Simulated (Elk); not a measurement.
## CdS (Hawleyite) in Elk: convergence with k mesh

CdS (Hawleyite):

```
CELL_PARAMETERS angstrom
0.00000 2.91650 2.91650
2.91650 0.00000 2.91650
2.91650 2.91650 0.00000
ATOMIC_POSITIONS crystal
Cd 0.00000 0.00000 0.00000
S 0.75000 0.75000 0.75000
```

| Quantity | Value |
| --- | --- |
| Program | Elk 11.2.3 (patched build) |
| Task | convergence study |
| Functional | PBEsol |
| Potentials or basis | APW+lo |
| rgkmax | 8 |
| k mesh | 2 × 2 × 2 |
| Occupations | fermi-dirac, width 0.05 eV |
| Spin | no spin polarisation |

These are the settings of the first run; the series varies k mesh, with any setting tied to it.

Hardware: 4 threads of Arm Neoverse V1 (shared host).

```
      k mesh  energy less the tightest run, at zero smearing (meV/atom)  gap on the mesh (eV)  SCF cycles  CPU time (s)  peak memory (GiB)
   2 × 2 × 2                                                     495.91                 0.836          17           7.9               0.11
   3 × 3 × 3                                                      84.18                 0.956          17            10               0.11
   4 × 4 × 4                                                      18.57                 0.987          17            15               0.11
   5 × 5 × 5                                                       4.63                 0.996          17            20               0.11
   6 × 6 × 6                                                       1.14                 0.999          17            27               0.11
   8 × 8 × 8                                                       0.23                 1.000          17            48               0.11
10 × 10 × 10                                                      -0.08                 1.000          17            78               0.12
12 × 12 × 12                                                       0.00                 1.000          17           120               0.13
```

Against the tightest run, the energy stays within 1 meV/atom from 8 × 8 × 8 on; the gap on the mesh stays within 0.01 eV from 5 × 5 × 5 on. Meshes of other sizes hit other points, so gaps and Fermi surfaces needn't settle smoothly. The tightest run that finished is the yardstick and may itself not be fully converged.

Caveat, for the tightest run too: some core charge leaks from the spheres.
